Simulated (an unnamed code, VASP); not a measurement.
One calculation of InAs, two programs

The input INCAR:

```
  PREC = Accurate
  ENCUT = 550
  EDIFF = 1E-6
  ISMEAR = -1
  SIGMA = 0.05
  LREAL = False
  LASPH = True
  NELM = 60
  ALGO = Normal
  ISIF = 2
  LWAVE = False
  LCHARG = False
  GGA = PE
  NBANDS = 26
```

The input KPOINTS:

```
regular mesh
0
Gamma
  7 7 4
```

The input POSCAR:

```
InAs
1.0
    4.3113997005      0.0000000000      0.0000000000
   -2.1556998503      3.7337816665      0.0000000000
    0.0000000000      0.0000000000      7.0887855800
In As
2 2
Direct
    0.3333333333      0.6666666667      0.0005881400
    0.6666666667      0.3333333333      0.5005881400
    0.3333333333      0.6666666667      0.3749118600
    0.6666666667      0.3333333333      0.8749118600
```

The input KPOINTS_OPT:

```
path GMKGALHA,LM,KH
15
line-mode
reciprocal
 0.0000000000  0.0000000000  0.0000000000  G
 0.5000000000  0.0000000000  0.0000000000  M

 0.5000000000  0.0000000000  0.0000000000  M
 0.3333333333  0.3333333333  0.0000000000  K

 0.3333333333  0.3333333333  0.0000000000  K
 0.0000000000  0.0000000000  0.0000000000  G

 0.0000000000  0.0000000000  0.0000000000  G
 0.0000000000  0.0000000000  0.5000000000  A

 0.0000000000  0.0000000000  0.5000000000  A
 0.5000000000  0.0000000000  0.5000000000  L

 0.5000000000  0.0000000000  0.5000000000  L
 0.3333333333  0.3333333333  0.5000000000  H

 0.3333333333  0.3333333333  0.5000000000  H
 0.0000000000  0.0000000000  0.5000000000  A

 0.5000000000  0.0000000000  0.5000000000  L
 0.5000000000  0.0000000000  0.0000000000  M

 0.3333333333  0.3333333333  0.0000000000  K
 0.3333333333  0.3333333333  0.5000000000  H
```

File input.yaml:

```yaml
crystal:
  lattice:
    - [4.3113997005, 0.0, 0.0]
    - [-2.1556998503, 3.7337816665, 0.0]
    - [0.0, 0.0, 7.08878558]
  atoms:
    - { symbol: In, position: [0.3333333333, 0.6666666667, 0.00058814] }
    - { symbol: In, position: [0.6666666667, 0.3333333333, 0.50058814] }
    - { symbol: As, position: [0.3333333333, 0.6666666667, 0.37491186] }
    - { symbol: As, position: [0.6666666667, 0.3333333333, 0.87491186] }
hamiltonian:
  xc: pbe
  pseudopotentials: { kind: paw }
kpoints:
  mp_grid: { grid: [7, 7, 4] }
  band_path:
    path:
      - [[0.0, 0.0, 0.0], [0.5, 0.0, 0.0], [0.3333333333, 0.3333333333, 0.0], [0.0, 0.0, 0.0], [0.0, 0.0, 0.5], [0.5, 0.0, 0.5], [0.3333333333, 0.3333333333, 0.5], [0.0, 0.0, 0.5]]
      - [[0.5, 0.0, 0.5], [0.5, 0.0, 0.0]]
      - [[0.3333333333, 0.3333333333, 0.0], [0.3333333333, 0.3333333333, 0.5]]
    npoints: 14
scf:
  occupations: { method: fermi_dirac, width: 0.05 }
  n_extra_bands: 10
output:
  forces: true
  stress: true
  eigenvalues: true
  fatbands: false
```

Measurements of this composition are mostly on another form, of space group No. 216.

Alike in both runs: task band structure; functional PBE; k mesh 7 × 7 × 4; occupations fermi-dirac, width 0.05 eV; no spin polarisation.

|  | VASP | unnamed code |
| --- | --- | --- |
| version | VASP 6.6.1 | unnamed code |
| potentials or method | VASP PAW PBE potentials, release 64 (In_d_GW, As_GW) | unnamed-code PAW |
| plane-wave cutoff (eV) | 550 | 420 |
| valence electrons in the cell | 36 | 56 |

|  | VASP | unnamed code | unnamed code less VASP |
| --- | --- | --- | --- |
| gap on the k mesh at the Fermi level (eV) | none | none | - |
| pressure (GPa) | 2.0 | 2.0 | -0.02 |
| rms of the force components (eV/Å) | 0.005 | 0.005 | 0.0000 |

Atom by atom the forces differ by 0.000 eV/Å (rms over components). A gap of «none» marks a metal or a gap that the smearing closes. With one functional, cell and mesh, what is left measures potentials, basis and numerics. The two sets of potentials don't hold the same shells in valence.

Caveats: spin-orbit coupling is left out, which moves the levels of the heavy elements; this crystal is a semiconductor, whose small gap the functional closes, so the metal is an error of the method.

Cost of the runs:

|  | VASP | unnamed code |
| --- | --- | --- |
| wall time | not given | 25 s |
| run on | 1 core | 2 threads |
| processor | Intel Xeon 6975P-C (Granite Rapids) | Intel Xeon at 2.5 GHz (Skylake/Cascade Lake) |
| launch command | `mpirun -np 1 vasp_std > vasp.out` | `dft run input.yaml --threads 2 --pin off --max-ram 5632MiB --backend cpu --events-out ev --progress --plain --runs-dir out` |

Each time is that of a single run on a shared host, so it is rough. A run may also have computed things that aren't shown. The unnamed code was a development build.
